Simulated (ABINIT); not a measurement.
# InTe (Fm-3m) in ABINIT: settings compared

The runs below take InTe through equation of state, band structure, with LDA, LDA-PZ, AM05.

All numbers are computed with ABINIT 10.8.3 (patched build); they aren't measurements. Logs are shortened: lines on timing, memory, paths and dates and some standing lists are left out, and cuts for length are marked. The log counts tension as positive stress, the text compression.

**1. The crystal as given**

The structure is cubic, space group Fm-3m (No. 225). The conventional cell has a = 6.160 Å, b = 6.160 Å, c = 6.160 Å, α = 90.00°, β = 90.00°, γ = 90.00°. Te (site symmetry m-3m) has 6 In at 3.08 Å as nearest neighbours. Around In (site symmetry m-3m) lie 6 Te at 3.08 Å.

**2. Equation of state, LDA**

run.abi reads:

```
ndtset 7
getwfk -1
scalecart1 3*0.9795861087
scalecart2 3*0.9864848297
scalecart3 3*0.9932883884
scalecart4 3*1.0000000000
scalecart5 3*1.0066227096
scalecart6 3*1.0131594038
scalecart7 3*1.0196128224

pp_dirpath "./"
pseudos "Te.LDA_PW-JTH.xml, In.LDA_PW-JTH_sp.xml"

acell 8.231227049 8.231227049 8.231227049
rprim
     0.0000000000     0.7071067812     0.7071067812
     0.7071067812     0.0000000000     0.7071067812
     0.7071067812     0.7071067812     0.0000000000
ntypat 2
znucl 52 49
natom 2
typat 1 2
xred
     0.5000000000     0.5000000000     0.5000000000
     0.0000000000     0.0000000000     0.0000000000

ecut 15.0
pawecutdg 30.0

kptopt 1
ngkpt 8 8 8
nshiftk 1
shiftk 0.0 0.0 0.0

ixc 7

nband 9
occopt 3
tsmear 0.05 eV

nstep 100
tolvrs 1.0e-9

iomode 3
prtwf 1
prtden 0
prteig 0
prtebands 0
enunit 1
```

Potentials or basis: JTH PAW LDA v2.0 sp.

Launch:

```bash
abinit run.abi > log 2>&1
```

run.abo:

```text
.Version 10.8.3 of ABINIT
 DATASET    1 : space group Fm -3 m (#225); Bravais cF (face-center cubic)
================================================================================
 Values of the parameters that define the memory need for DATASET  1.
     intxc =       0    ionmov =       0      iscf =      17    lmnmax =      13
     lnmax =       5     mgfft =      30  mpssoang =       3    mqgrid =    3001
     natom =       2  nloc_mem =       2    nspden =       1   nspinor =       1
    nsppol =       1      nsym =      48    n1xccc =       1    ntypat =       2
    occopt =       3   xclevel =       1
       mpw =        1036          nfft =       27000          nkpt =          29
 PAW method is used; the additional fine FFT grid is defined by:
   mgfftf=        40    nfftf =     64000
================================================================================
================================================================================
[... 71 lines left out ...]
 DATASET    7 : space group Fm -3 m (#225); Bravais cF (face-center cubic)
================================================================================
 Values of the parameters that define the memory need for DATASET  7.
     intxc =       0    ionmov =       0      iscf =      17    lmnmax =      13
     lnmax =       5     mgfft =      30  mpssoang =       3    mqgrid =    3001
     natom =       2  nloc_mem =       2    nspden =       1   nspinor =       1
    nsppol =       1      nsym =      48    n1xccc =       1    ntypat =       2
    occopt =       3   xclevel =       1
       mpw =        1185          nfft =       27000          nkpt =          29
 PAW method is used; the additional fine FFT grid is defined by:
   mgfftf=        45    nfftf =     91125
================================================================================
================================================================================

--------------------------------------------------------------------------------
------------- Echo of variables that govern the present computation ------------
--------------------------------------------------------------------------------
 -outvars: echo values of preprocessed input variables --------
            acell      8.2312270490E+00  8.2312270490E+00  8.2312270490E+00 Bohr
              amu      1.27600000E+02  1.14820000E+02
             ecut      1.50000000E+01 Hartree
           enunit           1
           getwfk          -1
              ixc           7
           jdtset        1    2    3    4    5    6    7
         kptrlatt        8    0    0      0    8    0      0    0    8
          kptrlen1     6.45055654E+01
          kptrlen2     6.49598449E+01
          kptrlen3     6.54078580E+01
          kptrlen4     6.58498164E+01
          kptrlen5     6.62859206E+01
          kptrlen6     6.67163607E+01
          kptrlen7     6.71413171E+01
            natom           2
            nband           9
           ndtset           7
            ngfft          30      30      30
          ngfftdg1         40      40      40
          ngfftdg2         45      45      45
          ngfftdg3         45      45      45
          ngfftdg4         45      45      45
          ngfftdg5         45      45      45
          ngfftdg6         45      45      45
          ngfftdg7         45      45      45
             nkpt          29
            nstep         100
             nsym          48
           ntypat           2
           occopt           3
        pawecutdg      3.00000000E+01 Hartree
           prtden           0
        prtebands           0
           prteig           0
            rprim1     0.0000000000E+00  6.9267198023E-01  6.9267198023E-01
                       6.9267198023E-01  0.0000000000E+00  6.9267198023E-01
                       6.9267198023E-01  6.9267198023E-01  0.0000000000E+00
            rprim2     0.0000000000E+00  6.9755011263E-01  6.9755011263E-01
                       6.9755011263E-01  0.0000000000E+00  6.9755011263E-01
                       6.9755011263E-01  6.9755011263E-01  0.0000000000E+00
            rprim3     0.0000000000E+00  7.0236095512E-01  7.0236095512E-01
                       7.0236095512E-01  0.0000000000E+00  7.0236095512E-01
                       7.0236095512E-01  7.0236095512E-01  0.0000000000E+00
            rprim4     0.0000000000E+00  7.0710678120E-01  7.0710678120E-01
                       7.0710678120E-01  0.0000000000E+00  7.0710678120E-01
                       7.0710678120E-01  7.0710678120E-01  0.0000000000E+00
            rprim5     0.0000000000E+00  7.1178974407E-01  7.1178974407E-01
                       7.1178974407E-01  0.0000000000E+00  7.1178974407E-01
                       7.1178974407E-01  7.1178974407E-01  0.0000000000E+00
            rprim6     0.0000000000E+00  7.1641188486E-01  7.1641188486E-01
                       7.1641188486E-01  0.0000000000E+00  7.1641188486E-01
                       7.1641188486E-01  7.1641188486E-01  0.0000000000E+00
            rprim7     0.0000000000E+00  7.2097514092E-01  7.2097514092E-01
                       7.2097514092E-01  0.0000000000E+00  7.2097514092E-01
                       7.2097514092E-01  7.2097514092E-01  0.0000000000E+00
          spgroup         225
           tolvrs      1.00000000E-09
           tsmear      1.83746611E-03 Hartree
            typat      1  2
           useylm           1
           xangst1     3.0171252128E+00  3.0171252128E+00  3.0171252128E+00
                       0.0000000000E+00  0.0000000000E+00  0.0000000000E+00
           xangst2     3.0383732735E+00  3.0383732735E+00  3.0383732735E+00
                       0.0000000000E+00  0.0000000000E+00  0.0000000000E+00
           xangst3     3.0593282342E+00  3.0593282342E+00  3.0593282342E+00
                       0.0000000000E+00  0.0000000000E+00  0.0000000000E+00
           xangst4     3.0799999980E+00  3.0799999980E+00  3.0799999980E+00
                       0.0000000000E+00  0.0000000000E+00  0.0000000000E+00
           xangst5     3.1003979435E+00  3.1003979435E+00  3.1003979435E+00
                       0.0000000000E+00  0.0000000000E+00  0.0000000000E+00
           xangst6     3.1205309616E+00  3.1205309616E+00  3.1205309616E+00
                       0.0000000000E+00  0.0000000000E+00  0.0000000000E+00
           xangst7     3.1404074909E+00  3.1404074909E+00  3.1404074909E+00
                       0.0000000000E+00  0.0000000000E+00  0.0000000000E+00
            xcart1     5.7015403398E+00  5.7015403398E+00  5.7015403398E+00
                       0.0000000000E+00  0.0000000000E+00  0.0000000000E+00
            xcart2     5.7416933551E+00  5.7416933551E+00  5.7416933551E+00
                       0.0000000000E+00  0.0000000000E+00  0.0000000000E+00
            xcart3     5.7812924920E+00  5.7812924920E+00  5.7812924920E+00
                       0.0000000000E+00  0.0000000000E+00  0.0000000000E+00
            xcart4     5.8203564639E+00  5.8203564639E+00  5.8203564639E+00
                       0.0000000000E+00  0.0000000000E+00  0.0000000000E+00
            xcart5     5.8589029946E+00  5.8589029946E+00  5.8589029946E+00
                       0.0000000000E+00  0.0000000000E+00  0.0000000000E+00
            xcart6     5.8969488849E+00  5.8969488849E+00  5.8969488849E+00
                       0.0000000000E+00  0.0000000000E+00  0.0000000000E+00
            xcart7     5.9345100816E+00  5.9345100816E+00  5.9345100816E+00
                       0.0000000000E+00  0.0000000000E+00  0.0000000000E+00
             xred      5.0000000000E-01  5.0000000000E-01  5.0000000000E-01
                       0.0000000000E+00  0.0000000000E+00  0.0000000000E+00
            znucl       52.00000   49.00000

================================================================================

 chkinp: Checking input parameters for consistency, jdtset=   1.

 chkinp: Checking input parameters for consistency, jdtset=   2.

 chkinp: Checking input parameters for consistency, jdtset=   3.

 chkinp: Checking input parameters for consistency, jdtset=   4.
[... 31 lines left out ...]
 getcut: wavevector=  0.0000  0.0000  0.0000  ngfft=  30  30  30
         ecut(hartree)=     15.000   => boxcut(ratio)=   2.13641

 Fine grid specifications (used for densities):

 getcut: wavevector=  0.0000  0.0000  0.0000  ngfft=  40  40  40
         ecut(hartree)=     30.000   => boxcut(ratio)=   2.01200

--- Pseudopotential description ------------------------------------------------
- pspini: atom type   1  psp file is ./Te.LDA_PW-JTH.xml
 Pseudopotential format is: paw10
 basis_size (lnmax)=  4 (lmn_size=  8), orbitals=   0   0   1   1
 Spheres core radius: rc_sph= 2.31107438
 Shapefunction is SIN type: shapef(r)=[sin(pi*r/rshp)/(pi*r/rshp)]**2
 Radius for shape functions =  2.10488624
 Compensation charge density is not taken into account in XC energy/potential

- pspini: atom type   2  psp file is ./In.LDA_PW-JTH_sp.xml
 Pseudopotential format is: paw10
 basis_size (lnmax)=  5 (lmn_size= 13), orbitals=   0   0   1   1   2
 Spheres core radius: rc_sph= 2.90115454
 Shapefunction is SIN type: shapef(r)=[sin(pi*r/rshp)/(pi*r/rshp)]**2
 Radius for shape functions =  2.20905649
 Compensation charge density is not taken into account in XC energy/potential

   1.22472594E+03                                ecore*ucvol(ha*bohr**3)
--------------------------------------------------------------------------------

================================================================================

--- !BeginCycle
iteration_state: {dtset: 1, }
solver: {iscf: 17, nstep: 100, nline: 4, wfoptalg: 10, }
tolerances: {tolvrs: 1.00E-09, }
...

     iter   Etot(hartree)      deltaE(h)  residm     nres2
 ETOT  1  -10.536671549665    -1.054E+01 9.907E-02 3.464E-01
 ETOT  2  -10.586883648737    -5.021E-02 4.396E-03 3.323E-02
 ETOT  3  -10.586583756853     2.999E-04 2.759E-04 3.623E-03
 ETOT  4  -10.586574602512     9.154E-06 4.022E-04 1.475E-04
 ETOT  5  -10.586574332177     2.703E-07 3.001E-05 6.623E-06
 ETOT  6  -10.586574369765    -3.759E-08 3.607E-05 4.108E-07
 ETOT  7  -10.586574372282    -2.517E-09 2.634E-06 1.915E-08
 ETOT  8  -10.586574372118     1.636E-10 4.082E-06 7.745E-10
[... 1193 lines left out ...]
 Cartesian components of stress tensor (hartree/bohr^3)
  sigma(1 1)=  1.21034200E-04  sigma(3 2)=  0.00000000E+00
  sigma(2 2)=  1.21034200E-04  sigma(3 1)=  0.00000000E+00
  sigma(3 3)=  1.21034200E-04  sigma(2 1)=  0.00000000E+00

-Cartesian components of stress tensor (GPa)         [Pressure= -3.5609E+00 GPa]
- sigma(1 1)=  3.56094911E+00  sigma(3 2)=  0.00000000E+00
- sigma(2 2)=  3.56094911E+00  sigma(3 1)=  0.00000000E+00
- sigma(3 3)=  3.56094911E+00  sigma(2 1)=  0.00000000E+00

== END DATASET(S) ==============================================================
================================================================================

 -outvars: echo values of variables after computation  --------
            acell      8.2312270490E+00  8.2312270490E+00  8.2312270490E+00 Bohr
           etotal1    -1.0586574372E+01
           etotal2    -1.0587038419E+01
           etotal3    -1.0587167551E+01
           etotal4    -1.0587001548E+01
           etotal5    -1.0586575416E+01
           etotal6    -1.0585919278E+01
           etotal7    -1.0585060406E+01
            fcart1    -0.0000000000E+00 -0.0000000000E+00 -0.0000000000E+00
                      -0.0000000000E+00 -0.0000000000E+00 -0.0000000000E+00
            fcart2    -0.0000000000E+00 -0.0000000000E+00 -0.0000000000E+00
                      -0.0000000000E+00 -0.0000000000E+00 -0.0000000000E+00
            fcart3    -0.0000000000E+00 -0.0000000000E+00 -0.0000000000E+00
                      -0.0000000000E+00 -0.0000000000E+00 -0.0000000000E+00
            fcart4    -0.0000000000E+00 -0.0000000000E+00 -0.0000000000E+00
                      -0.0000000000E+00 -0.0000000000E+00 -0.0000000000E+00
            fcart5    -0.0000000000E+00 -0.0000000000E+00 -0.0000000000E+00
                      -0.0000000000E+00 -0.0000000000E+00 -0.0000000000E+00
            fcart6    -0.0000000000E+00 -0.0000000000E+00 -0.0000000000E+00
                      -0.0000000000E+00 -0.0000000000E+00 -0.0000000000E+00
            fcart7    -0.0000000000E+00 -0.0000000000E+00 -0.0000000000E+00
                      -0.0000000000E+00 -0.0000000000E+00 -0.0000000000E+00
            rprim1     0.0000000000E+00  6.9267198023E-01  6.9267198023E-01
[... 30 lines left out ...]
           strten6     9.6937001849E-05  9.6937001849E-05  9.6937001849E-05
                       0.0000000000E+00  0.0000000000E+00  0.0000000000E+00
           strten7     1.2103420011E-04  1.2103420011E-04  1.2103420011E-04
                       0.0000000000E+00  0.0000000000E+00  0.0000000000E+00
           xangst1     3.0171252128E+00  3.0171252128E+00  3.0171252128E+00
                       0.0000000000E+00  0.0000000000E+00  0.0000000000E+00
           xangst2     3.0383732735E+00  3.0383732735E+00  3.0383732735E+00
                       0.0000000000E+00  0.0000000000E+00  0.0000000000E+00
           xangst3     3.0593282342E+00  3.0593282342E+00  3.0593282342E+00
                       0.0000000000E+00  0.0000000000E+00  0.0000000000E+00
           xangst4     3.0799999980E+00  3.0799999980E+00  3.0799999980E+00
                       0.0000000000E+00  0.0000000000E+00  0.0000000000E+00
           xangst5     3.1003979435E+00  3.1003979435E+00  3.1003979435E+00
                       0.0000000000E+00  0.0000000000E+00  0.0000000000E+00
           xangst6     3.1205309616E+00  3.1205309616E+00  3.1205309616E+00
                       0.0000000000E+00  0.0000000000E+00  0.0000000000E+00
           xangst7     3.1404074909E+00  3.1404074909E+00  3.1404074909E+00
                       0.0000000000E+00  0.0000000000E+00  0.0000000000E+00
             xred      5.0000000000E-01  5.0000000000E-01  5.0000000000E-01
                       0.0000000000E+00  0.0000000000E+00  0.0000000000E+00
 Calculation completed.
```

Wall time 48 s (1 thread of Arm Neoverse V1, shared host); peak memory 0.13 GiB.

Results:

```yaml
Equilibrium_volume: 28.59 Å³/atom
Bulk_modulus: 54 GPa
Pressure_derivative_of_the_bulk_modulus: 5.1
```

Energy against volume, from the lowest point:
```tsv
volume (Å³/atom)	energy (meV/atom)
27.465	8.07
28.049	1.76
28.634	0.00
29.218	2.26
29.802	8.06
30.387	16.98
30.971	28.67
```

Caveat: pressures at fixed basis lie under the slope of the energies; this set keeps more shells in the core, which shifts pressures and gaps.

(Part 1 of 2 ends here.)
